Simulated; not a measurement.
# O: levels along high-symmetry lines

```
O
1.0
     2.85140   -1.66242    0.00000
     2.85140    1.66242    0.00000
    -2.39449    0.00000    3.64705
O
2
Direct
  0.02545 0.02545 0.15557
  0.97455 0.97455 0.84443
```

Atom numbers follow the list: O1, O2.

The cell is the one relaxed in the Materials Project (mp-611836), not relaxed further here; entries there can be hypothetical.

Other magnetic orders may lie lower; this is the state that the run reached.

All numbers below come from DFT, r2SCAN, all-electron LAPW, scalar-relativistic.

Sampling and basis: a Γ-centred 9×9×7 k mesh, Fermi–Dirac smearing of 0.03 eV, basis error target 0.25 meV/atom, spin-polarised from start moments O1 1, O2 1 μB, ending with a cell moment of 2.00 μB.

Points in fractions of the reciprocal vectors of this cell: Γ (0, 0, 0), C (-0.372, 0.372, 0), C2 (-0.628, -0.372, 0), Y2 (-0.5, -0.5, 0), M2 (-0.5, -0.5, 0.5), D (-0.716, -0.284, 0.5), D2 (-0.284, 0.284, 0.5), A (0, 0, 0.5). The path joins them by straight lines in the order Γ–C–C2–Y2–Γ–M2–D–D2–A; legs that retrace an earlier one aren't tabulated. Energies are in eV from the top of the valence band.

(1) List the spin-down levels at D2 between -5 and 5 eV.

(2) List the spin-down levels at M2 between -5 and 5 eV.

(3) List the spin-up levels at Y2 between -5 and 5 eV.

(4) What is the band gap?

Results:

(1) -4.80, -4.53, 2.62, 3.06.

(2) -4.95, -4.14, 2.68, 3.19.

(3) -0.33, 0.00.

(4) 2.35 eV, indirect from Y2 (-0.5, -0.5, 0) to the line D (-0.716, -0.284, 0.5)–D2 (-0.284, 0.284, 0.5).

Timing: the run behind this (2 atoms in its input) needed 5 min on one thread (processor not recorded). The program was a development build.
